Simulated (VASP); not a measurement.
The system is ScGe.

```
CELL_PARAMETERS angstrom
2.00485 -5.05084 0.00000
2.00485 5.05084 0.00000
0.00000 0.00000 3.77495
ATOMIC_POSITIONS crystal
Ge 0.41049 0.58951 0.75000
Ge 0.58951 0.41049 0.25000
Sc 0.13699 0.86301 0.75000
Sc 0.86301 0.13699 0.25000
```

The cell comes from a database or a generator and needn't be the stable form of this composition.

- Program: VASP 6.6.1
- Task: relaxation of cell and atoms
- Functional: RPBE
- Potentials or basis: VASP PAW PBE potentials, release 64 (Ge_d, Sc_sv)
- Cutoff: 600 eV
- k mesh: 5 × 5 × 5
- Occupations: fermi-dirac, width 0.05 eV
- Spin: no spin polarisation

At the start: pressure 3.6 GPa; volume 19.11 Å³/atom.

Q: Where does the relaxation end?

A: Over 11 steps the energy falls by 8.8 meV/atom and the volume is 19.90 Å³/atom (+4.1 %); space group Cmcm (No. 63, to 0.05 Å).

Step by step:
```csv
step,energy change (eV),largest force (eV/Å),pressure (GPa),volume (Å³)
1,0.0000,0.0451,3.61,76.45
2,-0.0241,0.0818,-1.79,81.31
3,-0.0340,0.0655,-0.01,79.55
4,-0.0340,0.0658,-0.08,79.61
5,-0.0345,0.0466,-0.08,79.61
6,-0.0349,0.0233,-0.07,79.61
7,-0.0346,0.0258,-0.04,79.61
8,-0.0349,0.0189,-0.05,79.61
9,-0.0350,0.0065,0.05,79.51
10,-0.0350,0.0044,0.08,79.49
11,-0.0351,0.0032,-0.03,79.58
```

Final structure:
```cif
data_structure
_symmetry_space_group_name_H-M 'P 1'
_symmetry_Int_Tables_number 1
_cell_length_a 5.4983
_cell_length_b 5.4983
_cell_length_c 3.8388
_cell_angle_alpha 90.000
_cell_angle_beta 90.000
_cell_angle_gamma 136.705
_cell_volume 79.58
loop_
_atom_site_label
_atom_site_type_symbol
_atom_site_fract_x
_atom_site_fract_y
_atom_site_fract_z
_atom_site_occupancy
Ge1 Ge 0.40975 0.59025 0.75000 1
Ge2 Ge 0.59025 0.40975 0.25000 1
Sc1 Sc 0.13580 0.86420 0.75000 1
Sc2 Sc 0.86420 0.13580 0.25000 1
```

Caveat: the PAW data sets were made with another functional, which shifts forces and pressure a little.

Cost: the RPBE cell relaxation behind this (4 atoms in its input) needed 12 min of wall time on one MPI rank of Intel Xeon Platinum 8259CL (Skylake/Cascade Lake). Command: `mpirun -np 1 vasp_std > vasp.out`. The host was shared with other jobs, which can slow a run.
